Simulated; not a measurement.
**BiTeBr: what symmetry allows forces and stress to be**

```
CELL_PARAMETERS angstrom
4.34264 -0.17239 -0.08175
-2.32061 4.01942 0.00001
-0.12914 -0.07455 7.22475
ATOMIC_POSITIONS crystal
Bi 0.00400 0.00200 0.01117
Te 0.32702 0.66351 0.25941
Br 0.66899 0.33449 0.72942
```

The calculation used DFT PBE, scalar-relativistic, plane waves, PAW.

Settings: cutoff 420 eV, Γ-centred mesh 9×9×4 on the computed 3-atom cell, Gaussian smearing of 0.02 eV; no spin polarisation.

This distorted cell has space group Cm, with 2 operations.

Q: Without a calculation: in which directions can each atom feel a force?

A: A force must be left unchanged by every operation that keeps its atom in place, so it lies in the space that those operations leave fixed. Atoms that the group maps onto each other feel forces of one size.
| atom | site symmetry | operations at the site | equivalent to atom | allowed force (Cartesian) |
| --- | --- | --- | --- | --- |
| Bi1 | m | 2 | 1 | in the plane normal to (-0.50, 0.87, 0.00) |
| Te2 | m | 2 | 2 | in the plane normal to (-0.50, 0.87, 0.00) |
| Br3 | m | 2 | 3 | in the plane normal to (-0.50, 0.87, 0.00) |

That leaves 6 independent force components of 9, tied by 2 conditions that the forces sum to zero, so 4 remain. A relaxation in this cell that keeps the symmetry moves the atoms in these directions alone.

Q: And the stress tensor?

A: It must be invariant under the point group, which leaves 4 independent components. Linear relations between components hold in this frame.

Q: Do the computed values obey this?

A: Yes. Forces (eV/Å):
```
Bi1 -0.098 -0.057  0.044
Te2  0.127  0.073 -0.633
Br3 -0.029 -0.017  0.589
```

Stress (GPa, compression positive, xx yy zz yz xz xy): -2.08 -3.07 -3.22 0.23 0.39 0.86. The program imposes the same operations on density, forces and stress, so this confirms the analysis and is no independent test of the calculation.

Spin–orbit coupling is left out, which can shift energies with elements as heavy as these. The cell holds layers, and where no dispersion correction was added their binding is poorly described.

Cost: the PBE single point behind this (3 atoms in its input) took 33 s of wall time on one thread (processor not recorded). Launch command: `dft run input.yaml --threads 1 --pin off --max-ram 1331MiB --backend cpu --events-out ev --progress --plain --runs-dir out`. The program was a development build.
